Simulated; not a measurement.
# PbBrF: computed properties

Level of theory: DFT PBE+D3(BJ), scalar-relativistic, plane waves, PAW.

Settings: cutoff 420 eV, Γ-centred mesh 6×6×4 on the computed 6-atom cell, Gaussian smearing of 0.02 eV; no spin polarisation.

The structure is relaxed at this level of theory with its symmetry kept. Whether it is the stable form of this composition wasn't checked.

```yaml
crystal:
  lattice:
    - [4.18799, 0.00000, 0.00000]
    - [0.00000, 4.18799, 0.00000]
    - [0.00000, 0.00000, 7.61857]
  atoms:
    - { symbol: Pb, position: [0.00000, 0.50000, 0.19472] }
    - { symbol: Pb, position: [0.50000, 0.00000, 0.80528] }
    - { symbol: Br, position: [0.00000, 0.50000, 0.64636] }
    - { symbol: Br, position: [0.50000, 0.00000, 0.35364] }
    - { symbol: F, position: [0.50000, 0.50000, 0.00000] }
    - { symbol: F, position: [0.00000, 0.00000, 0.00000] }
```

(1) Kohn–Sham band gap?

(2) Löwdin character of the top 1 eV of the valence band?

(3) Löwdin character of the lowest 1 eV of the conduction band?

(4) Bader charges (e)?

Spin-orbit coupling is left out, which matters for the bands of heavy elements.

Results:

(1) 2.63 eV.

(2) Br 4p 82 %, Pb 6s 7 %.

(3) Pb 6p 78 %, unprojected 4 %.

(4) Pb (2 in the cell) 1.39, Br (2 in the cell) -0.61, F (2 in the cell) -0.78.

Cost: 1 run of about 1.1 core-minutes, on Arm Neoverse V2 (shared hosts).